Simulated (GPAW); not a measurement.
Here is a GPAW 26.7.0 calculation.

run.py

```python
from ase.filters import FrechetCellFilter
from ase.io import read, write
from ase.optimize import BFGS
from ase.units import GPa
from gpaw import GPAW, PW

atoms = read('POSCAR')

calc = GPAW(mode=PW(600),
            xc='revPBE',
            kpts={'size': (13, 13, 13), 'gamma': True},
            occupations={'name': 'fermi-dirac', 'width': 0.05},
            nbands=14,
            convergence={'density': 1e-05, 'forces': 0.0001},
            maxiter=150,
            txt='gpaw.txt')
atoms.calc = calc
opt = BFGS(FrechetCellFilter(atoms, scalar_pressure=5 * GPa), trajectory='relax.traj', logfile='-')
done = opt.run(fmax=0.02, steps=100)
calc.write('gs.gpw')
write('result.traj', atoms)
print('Converged:', done)
print('Cell:', atoms.cell.cellpar().round(4))
print('Volume:', round(atoms.get_volume(), 4))
print(atoms.get_scaled_positions().round(5))
```

POSCAR

```
Cu
1.0
    0.0000000000      1.8075000000      1.8075000000
    1.8075000000      0.0000000000      1.8075000000
    1.8075000000      1.8075000000      0.0000000000
Cu
1
Direct
    0.0000000000      0.0000000000      0.0000000000
```

Potentials or basis: the program's PAW data sets (release 1.2.1) made for this functional, pw.

The run is started by

```bash
$ OMP_NUM_THREADS=1 python run.py
```

(1) Predict the band gap on the k mesh.

(2) What does it give for the space group after relaxing (to 0.05 Å)?

(3) Predict the relaxed cell.

(4) Estimate the relaxed volume.

Answers

(1) none (metal or under the smearing width).

(2) Fm-3m (No. 225).

(3) a = 2.567 Å, b = 2.567 Å, c = 2.567 Å, α = 60.00°, β = 60.00°, γ = 60.00°.

(4) 11.96 Å³/atom.

Caveat: with this Cu data set, volumes or pressures lay over 1.5 % or 2 GPa off other programs in two to four cells of ten; the real-space grid changes only in steps as the cell moves.

Run time: the revPBE cell relaxation behind this took 28 s (wall time) on one thread of Arm Neoverse V1. The host was shared with other jobs, which can slow a run.
